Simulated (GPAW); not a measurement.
Runs of GPAW 26.7.0 on Cr3GaN. The structure is cubic, space group Pm-3m (No. 221). The conventional cell has a = 3.829 Å, b = 3.829 Å, c = 3.829 Å, α = 90.00°, β = 90.00°, γ = 90.00°. Ga (site symmetry m-3m) has 12 Cr at 2.71 Å as nearest neighbours. Cr (site symmetry 4/mmm) has 2 N at 1.91 Å as nearest neighbours. Around N (site symmetry m-3m) lie 6 Cr at 1.91 Å. The cell comes from a database or a generator and needn't be the stable form of this composition.

```csv
U,pressure (GPa),moment (μB)
Cr d U = 2 eV,25.2,(a)
Cr d U = 4 eV,48.0,10.16
Cr d U = 6 eV,59.7,10.48
Cr d U = 1 eV,8.3,6.02
Cr d U = 3 eV,41.2,9.97
Cr d U = 8 eV,70.6,10.89
```

Alike in all rows: task band structure; level PBEsol+U; potentials or basis PAW data sets generated in the run's folder for this functional, pw; spin collinear, ferromagnetic start; cell as given; k mesh 7 × 7 × 7; cutoff (eV) 800; smearing fermi-dirac 0.05 eV.

Fill in the values left out.

(a) 8.48.

Caveats: only a ferromagnetic start was run, and an antiferromagnetic order may lie lower in energy; the pressure on the cell as given is tens of GPa (some runs).

Time and hardware: 6 timed runs behind this (PBEsol+U band structure; inputs of 5 atoms) took 4.1 to 5.6 min of wall time each (median 4.2 min), on one thread of AMD EPYC 7R43 (Zen 3). The hosts were shared, so the times are rough.
